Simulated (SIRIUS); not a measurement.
## BiSe: equation of state with PBEsol

The system is BiSe.

```
CELL_PARAMETERS angstrom
0.00000 2.99500 2.99500
2.99500 0.00000 2.99500
2.99500 2.99500 0.00000
ATOMIC_POSITIONS crystal
Bi 0.00000 0.00000 0.00000
Se 0.50000 0.50000 0.50000
```

Measurements of this composition are mostly on another form, of space group No. 164.

- Program: SIRIUS 7.12.0
- Task: equation of state
- Functional: PBEsol
- Potentials or basis: PseudoDojo 0.4.1 PBEsol standard (scalar relativistic)
- Cutoff: 1177 eV
- Density cutoff: 4707 eV
- k mesh: 8 × 8 × 8
- Occupations: fermi-dirac, width 0.05 eV
- Spin: no spin polarisation

```yaml
Equilibrium_volume: 27.93 Å³/atom
Bulk_modulus: 63 GPa
Pressure_derivative_of_the_bulk_modulus: 4.3
```

Energy against volume, from the lowest point:
```
volume (Å³/atom)  energy (meV/atom)
          25.253              60.83
          25.791              37.46
          26.328              20.27
          26.865               8.66
          27.403               2.06
          27.940               0.00
          28.477               2.02
```

All runs of the series together: 9.2 min on 1 thread of Intel(R) Xeon(R) Platinum 8259CL CPU @ 2.50GHz (Skylake/Cascade Lake), on a shared host.

 Zero-point motion and thermal expansion aren't in these numbers.
